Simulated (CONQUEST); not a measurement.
# ScAs (P1) in CONQUEST: convergence with scf tolerance

Aim: find how far scf tolerance must go before the results for ScAs settle, at PBE. This setting moves, with any that are tied to it; all else stays.

All numbers are computed with CONQUEST 1.3; they aren't measurements. Logs are shortened: lines on timing, memory, paths and dates and some standing lists are left out, and cuts for length are marked.

## 1. The cell of the first run

The typed cell holds 4 atoms: a = 3.864 Å, b = 3.864 Å, c = 5.464 Å, α = 90.00°, β = 90.00°, γ = 90.00°.

The cell isn't the ideal one: atoms moved at random.

## 2. With scf tolerance 0.01

Conquest_input reads:

```
IO.Title ScAs
IO.Coordinates coords.dat
IO.FractionalAtomicCoords T
IO.Iprint 2
IO.Iprint_init 1
General.NumberOfSpecies 2
General.PseudopotentialType hamann
AtomMove.TypeOfRun static
AtomMove.FullStress T
Grid.GridCutoff 150
DM.SolutionMethod diagon
Diag.MPMesh T
Diag.GammaCentred T
Diag.MPMeshX 5
Diag.MPMeshY 5
Diag.MPMeshZ 4
Diag.kT 0.00183747
minE.SCTolerance 0.01
SC.MaxIters 100
IO.AtomChargeOutput T
%block ChemicalSpeciesLabel
1 74.920 As
2 44.960 Sc
%endblock
```

coords.dat reads:

```
    7.3012052908     0.0000000000     0.0000000000
    0.0000000000     7.3012052908     0.0000000000
    0.0000000000     0.0000000000    10.3254635450
4
  0.0035200000   0.0040570000   0.5101710000 1 T T T
  0.5035200000   0.5040570000   0.0101710000 1 T T T
  0.0083810000   0.0215650000   0.0145330000 2 T T T
  0.5083810000   0.5215650000   0.5145330000 2 T T T
```

Potentials or basis: PseudoDojo NC PBE, DZP, grid cutoff 150 Ha.

On the command line:

```
> OMP_NUM_THREADS=1 Conquest
```

Output:

```text
Simulation cell dimensions:     7.3012 a0 x     7.3012 a0 x    10.3255 a0

      Atomic coordinates (a0)
         Atom         X         Y         Z  Species
            1    0.0257    0.0296    5.2678        1
            2    3.6763    3.6802    0.1050        1
            3    0.0612    0.1575    0.1501        2
            4    3.7118    3.8081    5.3128        2

         Monkhorst-Pack mesh:   5 x   5 x   4 gamma-centred
        This calculation includes non-local pseudopotentials,
         with a maximum core radius of      8.11966410

    Job title: ScAs
    Job to be run: static calculation

[... 5 lines left out ...]
      Using Fermi-Dirac smearing

    Integration grid size:     48 x   48 x   60

    Integration grid spacing:  0.152 a0 x 0.152 a0 x 0.172 a0

    Number of species:  2
    --------------------------------------------------------
    |   #  mass (au)  Charge (e)  SF Rad (a0)  NSF  Label  |
    --------------------------------------------------------
    |   1     74.920      15.000        7.228   18  As     |
    |   2     44.960      11.000        8.432   19  Sc     |
    --------------------------------------------------------
          SCF tolerance:                 0.01000000
          SCF iterations:               100

    The functional used will be GGA PBE96

           radial cut-off to be used is taken to be max PAO cut-off radius for this species:    6.962356

           greatest ang. mom. for making density from PAOs:  2

           radial cut-off to be used is taken to be max PAO cut-off radius for this species:    8.119664

           greatest ang. mom. for making density from PAOs:  2
    Minimum blocs/proc is     2160. Maximum blocs/proc is     2160
    set_atom_dens: In set_atomic_density, electrons :      52.000000000000
 matrix_size & matrix_size_padH =           74          74

    Screened ion int: energy:    -235.362306487615 Ha

    new_SC_potl: Starting.  Tolerance:  0.10000E-01

    PulayMixSC: Starting Pulay mixing, A_up =  0.500 A_dn =  0.500
    PulayMixSC: Spin non-polarised calculation.
          Harris-Foulkes Energy            :      -309.108861049064103 Ha
          GroundState Energy (E-(1/2)TS)   :      -309.108969239335011 Ha
          Free Energy (E-TS)               :      -309.109077429605861 Ha
          DFT Total Energy                 :      -309.044254436166511 Ha
          Total number of electrons        :        51.999999999999048
    PulayMixSC: Pulay iteration     1 residual:              0.21063E-02
    PulayMixSC: reached SCF residual of  0.21063E-02 after      1 iterations
      | Number of electrons      =        52.000000
      |* band energy as 2Tr[K.H] =       -58.627376089110449 Ha
      |  screened ion-ion energy =      -235.362306487615115 Ha
      |  Ha correction           =        -0.084544436650406 Ha
      |  XC correction           =       -15.119178472338531 Ha
      | GS Energy as E-(1/2)TS   =      -309.108969239335011 Ha
      | Free Energy as E-TS      =      -309.109077429605861 Ha
      |* Harris-Foulkes energy   =      -309.108861049064103 Ha
      |* DFT total energy        =      -309.044254436166511 Ha
      |  estimated accuracy      =        -0.064606612897592 Ha

    force: Forces on atoms (Ha/a0)
    force:  Atom   X              Y              Z
    force:     1   0.0086203655   0.0306662323   0.0108626227
    force:     2   0.0086203655   0.0306662323   0.0108626227
    force:     3  -0.0028500989  -0.0098974587  -0.0035484927
    force:     4  -0.0028500989  -0.0098974587  -0.0035484927

    force: Maximum force :        0.03066623(Ha/a0) on atom         2 in y direction
    force: Force Residual:        0.02501399 Ha/a0
    force: Total stress:         19.73125637    -0.24782743     0.07918534 GPa
                            -0.24782743    20.62984697     0.23468161
                             0.07918534     0.23468161    20.94324356
    force: Average pressure:    -20.43478230 GPa

    force: Finished force
    get_E_and_F: Change in energy during last step of electronic optimisation: -0.30911E+03

    BIBLIOGRAPHY: Please consider citing the following references in the conquest.bib file

    CONQUEST:         Bowler2002pt, Miyazaki2004, Nakata2020
    Basis:            Bowler2019
    DM:               Bowler:2006xr
    Pseudopotentials: Hamann2013, Bowler2019
    XC functional:    Perdew1996
```

Run time: 37 s. Hardware: 1 thread of INTEL XEON PLATINUM 8581C at 2.30GHz (Emerald Rapids), shared host; peak memory 1.4 GiB.

Results:

* Free energy: -8411.2865 eV
* Band gap on the k mesh: none (metal or under the smearing width)
* Mulliken charges: As -1.22; Sc +1.22 e

## 3. With scf tolerance 0.001

Conquest_input, as its differences from that of step 2:

```diff
@@ -17,3 +17,3 @@
 Diag.kT 0.00183747
-minE.SCTolerance 0.01
+minE.SCTolerance 0.001
 SC.MaxIters 100
```

coords.dat is that of step 2.

Potentials or basis: PseudoDojo NC PBE, DZP, grid cutoff 150 Ha.

On the command line:

```
> OMP_NUM_THREADS=1 Conquest
```

Wall time 45 s (1 thread of INTEL XEON PLATINUM 8581C at 2.30GHz (Emerald Rapids), shared host); peak memory 1.4 GiB.

Results:

- Free energy: -8410.7031 eV
- Pressure: -0.8 GPa
- Band gap on the k mesh: none (metal or under the smearing width)
- Mulliken charges: As -0.86; Sc +0.86 e

## 4. With scf tolerance 0.0001

Conquest_input, as its differences from that of step 3:

```diff
@@ -17,3 +17,3 @@
 Diag.kT 0.00183747
-minE.SCTolerance 0.001
+minE.SCTolerance 0.0001
 SC.MaxIters 100
```

coords.dat is that of step 3.

On the command line:

```
> OMP_NUM_THREADS=1 Conquest
```

Run time: 54 s. Hardware: 1 thread of INTEL XEON PLATINUM 8581C at 2.30GHz (Emerald Rapids), shared host; peak memory 1.4 GiB.

The run converged. Its results:

| Property | Result |
| --- | --- |
| Free energy | -8410.6999 eV |
| Pressure | 1.3 GPa |
| Largest force | 0.469 eV/Å |
| Band gap on the k mesh | none (metal or under the smearing width) |
| Mulliken charges | As -0.84; Sc +0.84 e |

## 5. With scf tolerance 1e-05

Conquest_input, as its differences from that of step 4:

```diff
@@ -17,3 +17,3 @@
 Diag.kT 0.00183747
-minE.SCTolerance 0.0001
+minE.SCTolerance 1e-05
 SC.MaxIters 100
```

coords.dat is that of step 4.

On the command line:

```
> OMP_NUM_THREADS=1 Conquest
```

Run time: 56 s. Hardware: 1 thread of INTEL XEON PLATINUM 8581C at 2.30GHz (Emerald Rapids), shared host; peak memory 1.4 GiB.

It converged, with:

```yaml
Free_energy: -8410.6999 eV
Pressure: 1.4 GPa
Largest_force: 0.467 eV/Å
Band_gap_on_the_k_mesh: none (metal or under the smearing width)
Mulliken_charges: As -0.84; Sc +0.84 e
```

## 6. With scf tolerance 1e-06

Conquest_input, as its differences from that of step 5:

```diff
@@ -17,3 +17,3 @@
 Diag.kT 0.00183747
-minE.SCTolerance 1e-05
+minE.SCTolerance 1e-06
 SC.MaxIters 100
```

coords.dat is that of step 5.

Potentials or basis: PseudoDojo NC PBE, DZP, grid cutoff 150 Ha.

On the command line:

```
> OMP_NUM_THREADS=1 Conquest
```

Run time: 61 s. Hardware: 1 thread of INTEL XEON PLATINUM 8581C at 2.30GHz (Emerald Rapids), shared host; peak memory 1.4 GiB.

The run converged. Its results:

```yaml
Free_energy: -8410.6999 eV
Pressure: 1.5 GPa
Largest_force: 0.460 eV/Å
Band_gap_on_the_k_mesh: none (metal or under the smearing width)
Mulliken_charges: As -0.84; Sc +0.84 e
```

## 7. With scf tolerance 1e-07

Conquest_input, as its differences from that of step 6:

```diff
@@ -17,3 +17,3 @@
 Diag.kT 0.00183747
-minE.SCTolerance 1e-06
+minE.SCTolerance 1e-07
 SC.MaxIters 100
```

coords.dat is that of step 6.

On the command line:

```
> OMP_NUM_THREADS=1 Conquest
```

Run time: 65 s. Hardware: 1 thread of INTEL XEON PLATINUM 8581C at 2.30GHz (Emerald Rapids), shared host; peak memory 1.4 GiB.

It converged, with:

```yaml
Free_energy: -8410.6999 eV
Pressure: 1.5 GPa
Largest_force: 0.461 eV/Å
Band_gap_on_the_k_mesh: none (metal or under the smearing width)
Mulliken_charges: As -0.84; Sc +0.84 e
```

## 8. With scf tolerance 1e-08

Conquest_input, as its differences from that of step 7:

```diff
@@ -17,3 +17,3 @@
 Diag.kT 0.00183747
-minE.SCTolerance 1e-07
+minE.SCTolerance 1e-08
 SC.MaxIters 100
```

coords.dat is that of step 7.

On the command line:

```
> OMP_NUM_THREADS=1 Conquest
```

Wall time 74 s (1 thread of INTEL XEON PLATINUM 8581C at 2.30GHz (Emerald Rapids), shared host); peak memory 1.4 GiB.

Results (log left out):

* Free energy: -8410.6999 eV
* Pressure: 1.5 GPa
* Largest force: 0.461 eV/Å
* Band gap on the k mesh: none (metal or under the smearing width)
* Mulliken charges: As -0.84; Sc +0.84 e

## 9. With scf tolerance 1e-09

Conquest_input, as its differences from that of step 8:

```diff
@@ -17,3 +17,3 @@
 Diag.kT 0.00183747
-minE.SCTolerance 1e-08
+minE.SCTolerance 1e-09
 SC.MaxIters 100
```

coords.dat is that of step 8.

Potentials or basis: PseudoDojo NC PBE, DZP, grid cutoff 150 Ha.

On the command line:

```
> OMP_NUM_THREADS=1 Conquest
```

Wall time 78 s (1 thread of INTEL XEON PLATINUM 8581C at 2.30GHz (Emerald Rapids), shared host); peak memory 1.4 GiB.

Results (log left out):

* Free energy: -8410.6999 eV
* Pressure: 1.5 GPa
* Largest force: 0.461 eV/Å
* Band gap on the k mesh: none (metal or under the smearing width)
* Mulliken charges: As -0.84; Sc +0.84 e

## 10. Result

```
scf tolerance  energy less the tightest run, at zero smearing (meV/atom)  pressure (GPa)  SCF cycles  CPU time (s)  peak memory (GiB)
         0.01                                                    -146.22               -           1            37                1.4
        0.001                                                      -0.78           -0.82           3            45                1.4
       0.0001                                                      -0.01            1.32           5            54                1.4
        1e-05                                                       0.00            1.41           6            56                1.4
        1e-06                                                       0.00            1.54           7            61                1.4
        1e-07                                                       0.00            1.53           8            65                1.4
        1e-08                                                       0.00            1.53          10            74                1.4
        1e-09                                                       0.00            1.53          11            77                1.4
```

Against the tightest run, the energy stays within 1 meV/atom from 0.001 on; the pressure stays within 0.1 GPa from 1e-06 on. The tightest run that finished is the yardstick and may itself not be fully converged.

Caveats: the basis of atomic orbitals isn't converged, which shifts pressures, moduli and gaps.
